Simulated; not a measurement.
# Gradients in Li5SbO5 at several cell volumes

Reference cell: an entry of the Crystallography Open Database (COD) whose atoms were relaxed with r2SCAN, the cell held.

Space group C2/m (No. 12); a = 9.7240, b = 3.9840, c = 5.7920 Å, β = 109.04°.

| site | Wyckoff | site symmetry | x | y | z |
| --- | --- | --- | --- | --- | --- |
| Li1 | 4i | m | 0.3101 | 0.0000 | 0.1406 |
| Li3 | 2c | 2/m | 0.0000 | 0.0000 | 0.5000 |
| Li4 | 4i | m | 0.2859 | 0.0000 | 0.6552 |
| Sb | 2a | 2/m | 0.0000 | 0.0000 | 0.0000 |
| O7 | 4i | m | 0.1440 | 0.0000 | 0.8262 |
| O9 | 4i | m | 0.1570 | 0.0000 | 0.3176 |
| O11 | 2b | 2/m | 0.5000 | 0.0000 | 0.0000 |

One atom of each set is listed; the run and its k-mesh use a cell of 11 atoms with edges of 5.25, 5.25, 5.79 Å.

The numbers come from a DFT calculation (r2SCAN, plane waves and PAW, scalar-relativistic, 500 eV cutoff, Γ-centred 6×6×4 k-points, Fermi–Dirac smearing 0.02 eV).

The cell is scaled uniformly, and the ions keep their fractional positions. Five of the sites with a gradient are followed.

(1) How do the gradients (10²¹ V/m²) respond?

Without spin–orbit coupling (the program notes it for Sb) the gradients can shift by some per cent, and by up to a factor of two, as the program warns. With these PAW files V_zz is typically within 2 to 3 % of all-electron values, but misses above 10 % occur on Li, Sb.

Answers

(1) 

```json
{"V/V₀": "0.98", "Li1 V_zz (η)": "-0.15 (0.67)", "Li3 V_zz (η)": "0.47 (0.44)", "Li4 V_zz (η)": "-0.13 (0.65)", "Sb V_zz (η)": "15.23 (0.15)", "O7 V_zz (η)": "7.21 (0.14)"}
{"V/V₀": "1.00", "Li1 V_zz (η)": "-0.14 (0.71)", "Li3 V_zz (η)": "0.46 (0.44)", "Li4 V_zz (η)": "-0.13 (0.65)", "Sb V_zz (η)": "15.12 (0.15)", "O7 V_zz (η)": "7.49 (0.13)"}
{"V/V₀": "1.02", "Li1 V_zz (η)": "-0.14 (0.74)", "Li3 V_zz (η)": "0.46 (0.46)", "Li4 V_zz (η)": "-0.13 (0.66)", "Sb V_zz (η)": "15.01 (0.15)", "O7 V_zz (η)": "7.76 (0.12)"}
{"V/V₀": "1.04", "Li1 V_zz (η)": "-0.14 (0.76)", "Li3 V_zz (η)": "0.45 (0.47)", "Li4 V_zz (η)": "-0.13 (0.68)", "Sb V_zz (η)": "14.90 (0.14)", "O7 V_zz (η)": "8.03 (0.11)"}
```

Logarithmic slopes d ln|V_zz|/d ln V over the series: Li1 -1.2, Li3 -0.6, Li4 -0.5, Sb -0.4, O7 1.8. Point charges on a uniformly scaled lattice would give −1; charge that moves in the bonds makes the difference.

The atoms aren't relaxed in the scaled cells (forces up to 0.39 eV/Å): every bond scales with the cell, where a real crystal would keep its stiff bonds nearly fixed.

Run times: 4 timed runs behind this (inputs of 11 atoms) took 17 to 57 s of wall time each, on one thread of Intel Xeon 6975P-C (Granite Rapids). Launch command: `dft run input.yaml --threads 1 --pin off --max-ram 3072MiB --backend cpu --events-out ev --progress --plain --runs-dir out`. The hosts were shared with other jobs. The program was a development build.
